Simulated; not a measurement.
**Deforming TaRu**

```xyz
2
Lattice="3.0530 0.0000 0.0000 0.0000 3.0530 0.0000 0.0000 0.0000 3.3890" Properties=species:S:1:pos:R:3 pbc="T T T"
Ta    1.5265    1.5265    1.6945
Ru    0.0000    0.0000    0.0000
```

Atom numbers follow the list: Ta1, Ru2.

Conventional cell: a = 3.053 Å, b = 3.053 Å, c = 3.389 Å, α = 90.00°, β = 90.00°, γ = 90.00°. Ta (atom 1) has 8 Ru at 2.74 Å and 4 Ta at 3.05 Å as nearest neighbours. Around Ru (atom 2) lie 8 Ta at 2.74 Å and 4 Ru at 3.05 Å.

The geometry is COD entry 1523017, unchecked; take it as a test cell.

Spin polarisation is left out, and whether a magnetic state lies lower isn't shown here.

No spin–orbit coupling, which matters for the heavy atoms here.

Level of theory: DFT, LDA, all-electron LAPW, scalar-relativistic.

The runs use a Γ-centred 11×11×10 k mesh, Fermi–Dirac smearing of 0.05 eV, basis error target 0.5 meV/atom, no spin polarisation.

The unchanged cell is at -10.31 GPa.

In a metal, stresses and small energies carry noise from the k mesh.

x, y and z are the Cartesian axes of the cell as listed; fractional coordinates follow a strain, and an engineering shear is twice the off-diagonal strain component.

With equal xy, yz and zx engineering shear strains of -2 %: energy change +3 meV/atom; stress change (xx, yy, zz, yz, xz, xy) 0.14, 0.14, 0.38, 1.18, 1.18, 1.36 GPa, compression positive.

With equal xy, yz and zx engineering shear strains of -1 %: energy change under 1 meV/atom; stress change (xx, yy, zz, yz, xz, xy) 0.04, 0.04, 0.09, 0.54, 0.54, 0.66 GPa, compression positive.

With this change (equal xy, yz and zx engineering shear strains of +1 %), what becomes of the energy and stress?

Energy change under 1 meV/atom; stress change (xx, yy, zz, yz, xz, xy) 0.04, 0.04, 0.08, -0.54, -0.54, -0.66 GPa, compression positive.

With this change (equal xy, yz and zx engineering shear strains of +2 %), what becomes of the energy and stress?

Energy change +3 meV/atom; stress change (xx, yy, zz, yz, xz, xy) 0.18, 0.18, 0.31, -1.10, -1.10, -1.30 GPa, compression positive.

Cost: 5 timed runs behind this (inputs of 2 atoms) took 83 s to 4.7 min of wall time each (median 2.9 min), on one thread of Arm Neoverse V2 or Intel Xeon Platinum 8488C (Sapphire Rapids). Launch command: `dft run input.yaml --threads 1 --pin off --max-ram 3072MiB --backend cpu --events-out ev --progress --plain --runs-dir out`. The hosts were shared, so the times are rough. The program was a development build.
